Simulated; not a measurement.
Stress against strain in SiC

```
CELL_PARAMETERS angstrom
3.07600 0.00000 0.00000
-1.53800 2.66389 0.00000
0.00000 0.00000 5.04800
ATOMIC_POSITIONS crystal
Si 0.33333 0.66667 0.00000
Si 0.66667 0.33333 0.50000
C 0.33333 0.66667 0.38500
C 0.66667 0.33333 0.88500
```

Atom numbers follow the list: Si1, Si2, C3, C4.

The conventional cell has a = 3.076 Å, b = 3.076 Å, c = 5.048 Å, α = 90.00°, β = 90.00°, γ = 120.00°. Around Si (atom 1) lie 4 C at 1.87 to 1.94 Å. C (atom 3) has 4 Si at 1.87 to 1.94 Å as nearest neighbours.

The geometry is COD entry 9008875, unchecked; take it as a test cell.

Method: DFT, PBE, all-electron LAPW, scalar-relativistic.

Settings: a Γ-centred 15×15×8 k mesh, Fermi–Dirac smearing of 0.08 eV, basis error target 1 meV/atom, no spin polarisation.

The strain is applied along the Cartesian axes of the cell as listed (the other components stay zero). Fractional coordinates are held (clamped ions).

σ is the change of stress from the unstrained cell, whose pressure is 3.71 GPa (positive in compression); in σ tension is positive, so slopes are stress–strain coefficients at that pressure.

Only quantities that a quadratic follows smoothly over the whole series are listed; rougher ones are left out.

| εxx = εyy | σzz (GPa) | σxx (GPa) |
| --- | --- | --- |
| -0.0300 | -2.84 | -23.64 |
| -0.0200 | -1.79 | -14.98 |
| -0.0100 | -0.85 | -7.12 |
| 0.0000 | 0.00 | 0.00 |
| 0.0100 | 0.76 | 6.44 |
| 0.0300 | 2.07 | 17.48 |

(1) Fit the series and read off the stiffness at zero strain.

(2) One run, at εxx = εyy = 0.0200, is withheld. Predict its row.

## Answers

(1) Least-squares fits y = p0 + p1 x + p2 x² to the rows give σzz (GPa): p1 = 81.6, p2 = -430; σxx (GPa): p1 = 684, p2 = -3400. So C13 + C23 = 82 GPa and C11 + C12 = 684 GPa, for these axes.

(2) The fits give 1.46, 12.32; the run gave 1.45, 12.25.

Run times: 7 timed runs behind this (inputs of 4 atoms) took 33 to 85 s of wall time each (median 63 s), on one thread of various Arm Neoverse and Intel Xeon processors. Launch command: `dft run input.yaml --threads 1 --pin off --max-ram 4096MiB --backend cpu --events-out ev --progress --plain --runs-dir out`. The hosts were shared, so the times are rough. The program was a development build.
